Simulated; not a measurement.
The calculation used DFT PBE, scalar-relativistic, plane waves, PAW. All cells share a 420 eV cutoff and Γ-centred k meshes spaced at most about 0.3 Å⁻¹ (about 0.25 or finer for metals, 2π included). Spin is collinear.

These are static total energies at zero pressure.

Task: Order these relaxed structures of Mn2Co3Ge by energy, lowest first, with the energy over the lowest of them.
A.
(parallel moments up to 2.8 μB, with smaller opposite ones on Ge)
Space group R-3m:H (No. 166). a = 3.822 Å, b = 3.822 Å, c = 20.222 Å, α = 90.00°, β = 90.00°, γ = 120.00°
| atom | site | symmetry | x | y | z |
| --- | --- | --- | --- | --- | --- |
| Mn | 6c | 3m | 0.3333 | 0.6667 | 0.0513 |
| Ge | 3a | -3m | 0.0000 | 0.0000 | 0.0000 |
| Co | 6c | 3m | 0.0000 | 0.0000 | 0.1251 |
| Co | 3b | -3m | 0.3333 | 0.6667 | 0.1667 |

B.
(parallel moments up to 3.5 μB)
Space group P6_3/mmc (No. 194). a = 4.787 Å, b = 4.787 Å, c = 7.629 Å, α = 90.00°, β = 90.00°, γ = 120.00°
```tsv
atom	site	symmetry	x	y	z
Mn	4f	3m.	0.6667	0.3333	0.5656
Ge	2a	-3m.	0.0000	0.0000	0.5000
Co	6h	mm2	0.6534	0.8267	0.7500
```

Result: B (0 meV/atom), A (395 meV/atom). Counting Co or Mn atoms around Ge (for each partner element, those within 1.25 times its shortest distance or 1.15 times the sum of covalent radii, where it is the nearest in units of that sum or under 1.3): B has Ge 12; A has Ge 8. Origin: A, invented; B, reached from a Materials Project cell.

The magnetic state reached may not be the lowest. Cells relaxed within their symmetry can be saddle points. Some structure types and database cells were kept out of the candidates from the start, so a known form may be missing.
